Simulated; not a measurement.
MgO2 (R-3m), random displacements

The calculation used DFT PBEsol, scalar-relativistic, plane waves, PAW. Cutoff 420 eV, Γ-centred 6×6×6 k-points, Gaussian smearing of 0.05 eV. No spin polarisation. Energies are free energies at this smearing, counted from the undisturbed cell; pressure is positive in compression.

Reference structure (as given, not relaxed at this level, and it needn't be the usual structure):

```xyz
12
Lattice="-3.2095 -1.8530 3.4940 3.2095 -1.8530 3.4940 0.0000 3.7060 3.4940" Properties=species:S:1:pos:R:3 pbc="T T T"
Mg    0.0000    0.0000    0.0000
Mg    0.0000   -1.8530    3.4940
Mg   -1.6048    0.9265    3.4940
Mg    1.6048    0.9265    3.4940
O     0.0000    0.0000    4.4945
O     0.0000   -1.8530    7.9885
O    -1.6048    0.9265    7.9885
O     1.6048    0.9265    7.9885
O     0.0000    0.0000    5.9874
O     0.0000    1.8530    2.4935
O     1.6048   -0.9265    2.4935
O    -1.6048   -0.9265    2.4935
```

The atoms are displaced (Å, in the unstrained cell):

| atom | ux | uy | uz |
| --- | --- | --- | --- |
| Mg1 | 0.032 | -0.021 | -0.052 |
| Mg2 | -0.016 | -0.015 | 0.050 |
| Mg3 | 0.058 | -0.002 | -0.004 |
| Mg4 | 0.040 | 0.005 | -0.017 |
| O5 | -0.031 | 0.029 | 0.030 |
| O6 | -0.012 | 0.007 | 0.009 |
| O7 | -0.077 | -0.037 | 0.028 |
| O8 | 0.005 | 0.025 | -0.019 |
| O9 | -0.002 | 0.000 | -0.015 |
| O10 | -0.022 | -0.006 | 0.008 |
| O11 | -0.010 | -0.039 | -0.020 |
| O12 | 0.035 | 0.054 | 0.001 |

The cell is not strained.

Task: What are the energy change, the stress and the forces?

Result: ΔE = 11.4 meV/atom; stress (xx, yy, zz, yz, xz, xy; compression positive) (-4.01, -4.08, -3.92, -0.15, 0.38, -0.45) GPa; gap on the mesh 2.24 eV.
```tsv
atom	Fx (eV/Å)	Fy	Fz
Mg1	-0.30	0.33	0.24
Mg2	0.06	0.16	-0.22
Mg3	-0.60	0.21	0.08
Mg4	-0.41	-0.27	0.09
O5	0.28	-0.30	-0.72
O6	0.17	-0.07	0.06
O7	0.45	0.15	-0.87
O8	-0.04	-0.05	0.74
O9	0.05	0.03	0.81
O10	0.43	0.04	-0.47
O11	0.06	0.18	0.84
O12	-0.15	-0.42	-0.58
```

Cost: 1 run of about 1.1 core-minutes, on Arm Neoverse V2 (shared hosts).